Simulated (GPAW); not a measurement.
# GaN (P6_3mc) in GPAW: equation of state

How stiff is GaN in PBE, and what volume does it want? The cell is scaled to several volumes.

Program: GPAW 26.7.0. These are calculated values, not measurements. Logs are shortened: lines on timing, memory, paths and dates and some standing lists are left out, and cuts for length are marked. The log counts tension as positive stress, the text compression.

### 1 Starting point

Symmetry: P6_3mc, No. 186, hexagonal system. Conventional cell: a = 3.180 Å, b = 3.180 Å, c = 5.166 Å, α = 90.00°, β = 90.00°, γ = 120.00°. Ga (site symmetry 3m) is surrounded by 4 N at 1.94 to 1.95 Å. N (site symmetry 3m) is surrounded by 4 Ga at 1.94 to 1.95 Å.

### 2 Equation of state, PBE

File run.py:

```python
from ase.eos import EquationOfState
from ase.io import Trajectory, read
from ase.units import GPa
from gpaw import GPAW, PW

atoms = read('GaN.xyz')

traj = Trajectory('eos.traj', 'w')
volumes, energies = [], []
for x in [0.94, 0.96, 0.98, 1.0, 1.02, 1.04, 1.06]:
    a = atoms.copy()
    a.set_cell(atoms.cell * x**(1 / 3), scale_atoms=True)
    calc = GPAW(mode=PW(800),
                xc='PBE',
                kpts={'size': (10, 10, 5), 'gamma': True},
                occupations={'name': 'fermi-dirac', 'width': 0.05},
                nbands=18,
                convergence={'density': 1e-05, 'energy': 1e-05},
                maxiter=150,
                txt=f'eos-{x:.2f}.txt')
    a.calc = calc
    energies.append(a.get_potential_energy(force_consistent=True))
    volumes.append(a.get_volume())
    p = -a.get_stress()[:3].mean() / GPa
    calc.write(f'eos-{x:.2f}.gpw')
    traj.write(a)
    print(f'{x:.2f} {volumes[-1]:10.4f} A^3 {energies[-1]:14.6f} eV {p:9.3f} GPa', flush=True)

v0, e0, B = EquationOfState(volumes, energies, eos='birchmurnaghan').fit()
print(f'V0 = {v0:.4f} A^3, E0 = {e0:.6f} eV, B0 = {B / GPa:.2f} GPa')
```

File GaN.xyz:

```xyz
4
Lattice="3.1800000000 0.0000000000 0.0000000000 -1.5900000000 2.7539607840 0.0000000000 0.0000000000 0.0000000000 5.1660000000" Properties=species:S:1:pos:R:3 pbc="T T T"
Ga     1.5900000002      0.9179869279      2.5830000000
Ga    -0.0000000002      1.8359738561      0.0000000000
N      1.5900000002      0.9179869279      4.5202500000
N     -0.0000000002      1.8359738561      1.9372500000
```

Potentials or basis: GPAW PAW data sets (gpaw-data 1.2.1), pw.

The run is started by

```sh
OMP_NUM_THREADS=1 python run.py
```

Log:

```text
__  _  _
 | _ |_)|_||  |
 |__||  | ||/\| - 26.7.0

Input parameters:
  mode=PW(ecut=800.0),
  convergence={'density': 1e-05, 'energy': 1e-05},
  kpts=MonkhorstPack(size=(10, 10, 5), gamma=True),
  maxiter=150,
  nbands=18,
  occupations=Occupations(name='fermi-dirac', width=0.05),
  xc=XC(name='PBE')

Diagonalizing LCAO Hamiltonian
Converting LCAO to pw mode

           N

           Ga
        N

        Ga

Atoms  # Å, Bohr magnetons
|   | symbol |         x |        y |        z |    initial magnetic moments |
|---|--------|-----------|----------|----------|-----------------------------|
| 0 |     Ga |  1.568511 | 0.905580 | 2.548090 | ( 0.0000,  0.0000,  0.0000) |
| 1 |     Ga | -0.000000 | 1.811160 | 0.000000 | ( 0.0000,  0.0000,  0.0000) |
| 2 |      N |  1.568511 | 0.905580 | 4.459158 | ( 0.0000,  0.0000,  0.0000) |
| 3 |      N | -0.000000 | 1.811160 | 1.911068 | ( 0.0000,  0.0000,  0.0000) |

Unit cell  # Å
| periodic |         x |        y |        z |  lengths |     angles |
|----------|-----------|----------|----------|----------|------------|
|      yes |  3.137022 | 0.000000 | 0.000000 | 3.137022 |  90.000000 |
|      yes | -1.568511 | 2.716741 | 0.000000 | 3.137022 |  90.000000 |
|      yes |  0.000000 | 0.000000 | 5.096181 | 5.096181 | 120.000000 |

Number of symmetries: 6
Symmetry operations  # r_c * U_cc + t_c -> r_c
|   | kind |            matrix            |
|---|------|------------------------------|
| 0 |  σ   |  1, 1, 0,  0,-1, 0,  0, 0, 1 |
| 1 |  E   |  1, 0, 0,  0, 1, 0,  0, 0, 1 |
| 2 |  C3  |  0, 1, 0, -1,-1, 0,  0, 0, 1 |
| 3 |  σ   |  0,-1, 0, -1, 0, 0,  0, 0, 1 |
| 4 |  σ   | -1, 0, 0,  1, 1, 0,  0, 0, 1 |
| 5 |  C3  | -1,-1, 0,  1, 0, 0,  0, 0, 1 |

BZ-sampling:
  Number of BZ points: 500
  Number of IBZ points: 58

  Monkhorst-Pack size: [10, 10, 5]
  Monkhorst-Pack shift: [0.05, 0.05, 0.0]

K-points  # in reciprocal-cell coordinates
|     |                                coordinates |     weight |
|-----|--------------------------------------------|------------|
|   0 | (  0.00000000,   0.00000000,   0.00000000) | 0.00200000 |
|   1 | (  0.00000000,   0.00000000,   0.20000000) | 0.00400000 |
|   2 | (  0.00000000,   0.00000000,   0.40000000) | 0.00400000 |
|   3 | (  0.10000000,   0.00000000,  -0.40000000) | 0.01200000 |
|   4 | (  0.10000000,   0.00000000,  -0.20000000) | 0.01200000 |
|   5 | (  0.10000000,   0.00000000,   0.00000000) | 0.01200000 |
|   6 | (  0.10000000,   0.00000000,   0.20000000) | 0.01200000 |
|   7 | (  0.10000000,   0.00000000,   0.40000000) | 0.01200000 |
|   8 | (  0.20000000,  -0.10000000,   0.00000000) | 0.01200000 |
|   9 | (  0.20000000,  -0.10000000,   0.20000000) | 0.02400000 |
| ... |                                            |            |
|  57 | (  0.50000000,   0.50000000,   0.40000000) | 0.01200000 |

Plane wave coefficients: 2249
Cutoff: 800.0 eV

Spin-components: 1 (collinear spins)
Bands:           18
Projectors:      20
Spin-degeneracy: 2
Datatype:        complex128

Density:
  Valence electrons: 16.0
  Components: 1
  Grid points: [21 21 35]
  Charge: 0.0  # |e|

Potential:
  Grid points: [21 21 35]

species:
  Ga:
    name:    Gallium
    Z:       31.0
    valence: 3
    core:    28
    charge:  0.0  # [|e|]
    compensation charges:
      type: gauss
      rc: 0.37  # [Å]
      lmax: 2
    cutoffs:
      filter: 2.06  # [Å]
      core: 4.17  # [Å]
    projectors
    | kind |    occ | energy [eV] | rcut [Å] |
    |------|--------|-------------|----------|
    |   4s |  2.000 |      -8.945 |    1.164 |
    |   4p |  1.000 |      -2.580 |    1.164 |
    |    s |        |      18.266 |    1.164 |
    |    p |        |      24.631 |    1.164 |
    |    d |        |       0.000 |    1.164 |

    Using partial waves for Ga as LCAO basis

  N:
    name:    Nitrogen
    Z:       7.0
    valence: 5
    core:    2
    charge:  0.0  # [|e|]
    compensation charges:
      type: gauss
      rc: 0.18  # [Å]
      lmax: 2
    cutoffs:
      filter: 1.11  # [Å]
      core: 0.96  # [Å]
    projectors
    | kind |    occ | energy [eV] | rcut [Å] |
    |------|--------|-------------|----------|
    |   2s |  2.000 |     -18.583 |    0.603 |
    |   2p |  3.000 |      -7.089 |    0.529 |
    |    s |        |       8.629 |    0.603 |
    |    p |        |      20.123 |    0.529 |
    |    d |        |       0.000 |    0.577 |

    Using partial waves for N as LCAO basis

Reference energy: -108732.786066  # eV

eigensolver:
  PPCG
  Converge bands: occupied
  niter=2

density mixing:
  MSR1-Mixer
  Pratt-step length: 0.05
  Maximum mixing coefficient: 0.75
  Old densities: 10
  SVD Regularization: 0.005
  Good broyden scale: 1.0
  Trust region scale: 1.0
  Backstep threshold: 4.0
  History deletion threshold: 6.0
  Fourier metric: weight=20.0, sigma=0.015

occupation numbers:
  Fermi-Dirac:
    width: 0.0500  # eV

poisson solver:
  ecut: 6400.0  # eV

xc functional:
[... 9 lines left out ...]
|iter     | |      energy | eigst |  dens |
|---------|-|-------------|-------|-------|
|iter:   1| |  -27.709487 | -0.13 |       |
|iter:   2| |  -26.703033 | -1.82 | -0.56 |
|iter:   3| |  -23.902176 | -0.50 | -0.62 |
|iter:   4| |  -23.900931 | -2.84 | -1.30 |
|iter:   5| |  -23.902872 | -3.38 | -1.57 |
|iter:   6| |  -23.902886 | -5.43 | -2.87 |
|iter:   7| |  -23.902904c| -6.19 | -3.21 |
|iter:   8| |  -23.902904c| -7.27 | -4.06 |
|iter:   9| |  -23.902904c| -8.14c| -4.39 |
|iter:  10| |  -23.902904c| -8.26c| -4.96 |
|iter:  11| |  -23.902904c| -9.30c| -5.71c|

Converged in 11 steps
Energy contributions relative to reference atoms: (reference = -108732.786066)

Energy contributions:
  Kinetic:          86.560471
  Coulomb:         -75.274086
  Zero:              0.318919
  External:          0.000000
  Xc:              -35.508208
  Entropy:          -0.000000
  Spinorbit:         0.000000
  ----------------------------
  Free energy:     -23.902904
  Extrapolated:    -23.902904

dipole moment: (-0.000024, -0.000039, -11.384734)  # |e|*Ang

Fermi level: 7.985
Eigenvalues  # (at kpt = [0.000, 0.000, 0.000])
| band index |      eig [eV] | occ [0-2] |
|------------|---------------|-----------|
|          0 |        -9.288 |     2.000 |
|          1 |        -6.737 |     2.000 |
|          2 |        -0.305 |     2.000 |
|          3 |         5.952 |     2.000 |
|          4 |         5.952 |     2.000 |
|          5 |         6.999 |     2.000 |
[... 8 lines left out ...]
|         14 |        19.238 |     0.000 |
|         15 |        19.238 |     0.000 |
|        ... |               |           |
|         17 |        22.579 |     0.000 |

Gap: 2.371 eV
Transition (v -> c):
  (s=0, k=0, n=7, [0.00, 0.00, 0.00]) -> (s=0, k=0, n=8, [0.00, 0.00, 0.00])
No difference between direct/indirect transitions

Stress tensor  # eV/Ang^3
|         x |         y |         z |
|-----------|-----------|-----------|
| -0.160376 |  0.000000 | -0.000000 |
|  0.000000 | -0.160376 |  0.000000 |
|  0.000000 | -0.000000 | -0.176887 |

# Writing to eos-0.96.gpw (mode='')
```

stdout:

```text
0.94    42.5272 A^3     -23.730618 eV    33.200 GPa
0.96    43.4321 A^3     -23.902904 eV    26.577 GPa
0.98    44.3369 A^3     -24.039536 eV    20.626 GPa
1.00    45.2417 A^3     -24.144251 eV    15.280 GPa
1.02    46.1466 A^3     -24.220179 eV    10.473 GPa
1.04    47.0514 A^3     -24.270589 eV     6.152 GPa
1.06    47.9562 A^3     -24.297331 eV     2.265 GPa
<dir> UserWarning: The minimum volume of your fit is not in your volumes.  You may not have a minimum in your dataset!
  warnings.warn(
V0 = 48.6813 A^3, E0 = -24.303734 eV, B0 = 183.36 GPa
```

eos-1.00.txt:

```text
SCF iterations
|iter     | |      energy | eigst |  dens |
|---------|-|-------------|-------|-------|
|iter:   1| |  -27.818423 | -0.16 |       |
|iter:   2| |  -26.828824 | -1.84 | -0.56 |
|iter:   3| |  -24.143345 | -0.52 | -0.62 |
|iter:   4| |  -24.142456 | -2.89 | -1.29 |
|iter:   5| |  -24.144211 | -3.46 | -1.56 |
[... 44 lines left out ...]
|        ... |               |           |
|         17 |        21.832 |     0.000 |

Gap: 2.085 eV
Transition (v -> c):
  (s=0, k=0, n=7, [0.00, 0.00, 0.00]) -> (s=0, k=0, n=8, [0.00, 0.00, 0.00])
No difference between direct/indirect transitions

Stress tensor  # eV/Ang^3
|         x |         y |         z |
|-----------|-----------|-----------|
| -0.090705 | -0.000000 |  0.000000 |
| -0.000000 | -0.090705 |  0.000000 |
|  0.000000 |  0.000000 | -0.104699 |

# Writing to eos-1.00.gpw (mode='')
```

Wall time 6.7 min (1 thread of Intel Xeon Platinum 8259CL at 2.50GHz (Skylake/Cascade Lake), shared host); peak memory 0.44 GiB.

Results:

```
Equilibrium volume                        : 12.17 Å³/atom (rough: see the caveat)
Bulk modulus at fixed shape and positions : 183 GPa (rough)
```

Energy against volume, from the lowest point:
```tsv
volume (Å³/atom)	energy (meV/atom)
10.632	141.68
10.858	98.61
11.084	64.45
11.310	38.27
11.537	19.29
11.763	6.69
11.989	0.00
```

Caveat: the data sets keep Ga 3d, Li 1s and Be 1s frozen, and some such compounds lay over 1.5 % in volume off other programs; the minimum lies near or beyond the end of the volumes run; the cell was scaled at fixed shape and fractional positions, which overstates the stiffness of a crystal with free parameters, most of all of layers and chains.
